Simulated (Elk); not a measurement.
**Core levels of La₃In**

```xyz
4
Lattice="5.0854 0.0000 0.0000 0.0000 5.0854 0.0000 0.0000 0.0000 5.0854" Properties=species:S:1:pos:R:3 pbc="T T T"
La    0.0000    2.5427    2.5427
La    2.5427    0.0000    2.5427
La    2.5427    2.5427    0.0000
In    0.0000    0.0000    0.0000
```

Atom numbers follow the list: La1, La2, La3, In4.

The geometry is COD entry 1538828, unchecked; take it as a test cell.

The calculation used DFT, PBE, all-electron APW+lo, Dirac cores, scalar-relativistic bands (Elk 11.2.3 with local patches).

Sampling and basis: a Γ-centred 7×7×7 k mesh, Fermi–Dirac smearing of 0.0816 eV, R·Kmax = 8 on the mean sphere radius, lmax = 10, no spin polarisation; local orbitals for empty d or f shells were added to the species files; no run of a second program bears this one out, and levels, gaps and moments can depend on Elk's basis and start.

Levels are Kohn–Sham eigenvalues in eV below the Fermi level. Cores are solved by the Dirac equation on point nuclei, without Breit or QED terms; the bands are scalar-relativistic. These are initial-state values: measured binding energies are usually larger (except deep s levels of the heaviest atoms), while splittings and shifts carry over better.

La1 (sphere radius 2.80 bohr, 54.66 e inside): 1s 38713.5, 2s 6154.7, 2p1/2 5803.9, 2p3/2 5390.8, 3s 1311.17, 3p1/2 1163.33, 3p3/2 1082.81, 3d3/2 824.00, 3d5/2 806.77, 4s 259.50, 4p1/2 205.12, 4p3/2 188.00, 4d3/2 98.89, 4d5/2 95.92
In4 (sphere radius 2.60 bohr, 47.38 e inside): 1s 27732.5, 2s 4147.2, 2p1/2 3867.1, 2p3/2 3656.2, 3s 783.12, 3p1/2 670.11, 3p3/2 632.01, 3d3/2 432.19, 3d5/2 424.39, 4s 114.69

**Question.** What are the spin–orbit splittings of the core shells of La1?

**Answer.** 2p 413.1 eV, 3p 80.5 eV, 3d 17.2 eV, 4p 17.1 eV, 4d 3.0 eV.

Time and hardware: the Elk run behind this (4 atoms in its input) took 2.9 min on one thread of Arm Neoverse V2. Command: `OMP_NUM_THREADS=1 elk`. The host was shared with other jobs.
